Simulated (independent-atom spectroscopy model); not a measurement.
# As₂Pt: ion backscattering

Material: As₂Pt, density 10.787 g/cm³ (from a cell in the Crystallography Open Database). Simulated ion backscattering from a thin film (Rutherford cross sections with L'Ecuyer screening, mean atomic weights, no energy loss or resonances); ideal resolution, and atoms about as light as the ion give no peak.

Input settings:

```yaml
task: "rbs"
elements: ["As", "Pt"]
counts: [2, 1]
density: 10.787   # g/cm^3
ion: "Li"
ion_energy: 3.0   # MeV
scattering_angle: 170   # deg
```

Conditions: 3 MeV ⁷Li ions, scattering angle 170°.

| energy (keV) | assignment | relative intensity | kinematic factor | cross section (b/sr) |
| --- | --- | --- | --- | --- |
| 2066 | As | 35.7 | 0.6888 | 1.40 |
| 2601 | Pt | 100.0 | 0.8669 | 7.85 |
